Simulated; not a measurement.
## ¹⁷O NMR of the central transition in Y2SiO5

Cell: a Materials Project structure (computed, not necessarily an observed phase), taken as it stands.

Space group P2_1/c (No. 14); a = 9.0369, b = 6.8549, c = 6.6756 Å, β = 105.95°.

```
site  Wyckoff  site symmetry       x       y       z
  Y1       4e              1  0.8756  0.3614  0.0602
  Y5       4e              1  0.4737  0.8746  0.2671
  Si       4e              1  0.7998  0.5888  0.5269
 O13       4e              1  0.6138  0.1186  0.4392
 O14       4e              1  0.6156  0.8648  0.9928
 O15       4e              1  0.7916  0.4290  0.3391
 O16       4e              1  0.1046  0.2826  0.9807
 O18       4e              1  0.1243  0.9507  0.7737
```

One atom of each set is listed.

Computed with an electronic-structure code: DFT, r2SCAN, plane waves and PAW, scalar-relativistic, 500 eV cutoff, Γ-centred 3×3×3 k-points, Fermi–Dirac smearing 0.02 eV.

¹⁷O has I = 5/2 and Q = -25.58 mb (Pyykkö 2018); at 11.7 T its Larmor frequency is ν₀ = 67.6 MHz. Only the quadrupole interaction is simulated: positions count from each site's isotropic chemical shift, and J coupling is left out, as are shift anisotropy and dipolar coupling, which fast spinning averages.

Q: Give C_Q, η, the quadrupolar product P_Q = |C_Q|(1 + η²/3)^½, the second-order isotropic shift and the breadth of the pattern (fast magic-angle spinning) for each O site.

A: 

```
site                              first shell  C_Q (MHz)     η  P_Q (MHz)  δ_QIS (ppm)  breadth (kHz)
 O13                       4 Y at 2.22–2.31 Å     -0.635  0.93      0.721       -0.684          0.102
 O14  1 Si at 1.65 Å; also 3 Y at 2.35–2.51 Å      -2.17  0.67       2.32        -7.09           1.10
 O15       1 Si at 1.65 Å, 3 Y at 2.24–2.47 Å      -2.24  0.17       2.25        -6.67           1.01
 O16  1 Si at 1.59 Å; also 3 Y at 2.34–3.15 Å      -2.94  0.58       3.10        -12.6           1.97
 O18  1 Si at 1.62 Å; also 3 Y at 2.31–2.64 Å      -2.33  0.62       2.48        -8.07           1.26
```

δ_QIS = −(ν_Q²/30ν₀²)[I(I+1) − 3/4](1 + η²/3) × 10⁶ ppm with ν_Q = 3|C_Q|/[2I(2I−1)]; it falls as 1/B₀² in ppm, and the breadth as 1/B₀ in kHz.

At O16 and O18 V_zz points along its bond to Si (within 8°) in each case. At O15 V_zz points along its shortest bond, to Si (within 12°).

Without spin–orbit coupling (the program notes it for Y) the gradients can shift by some per cent, and by up to a factor of two, as the program warns.

The run took 2.7 min of wall time (2.7 min of CPU time) and 1.6 GiB at its peak, on 1 thread of Arm Neoverse V1 (aarch64; 8 cores open to the job, memory cap 2.5 GiB, no GPU), a shared host with a load of 0.5 a core.
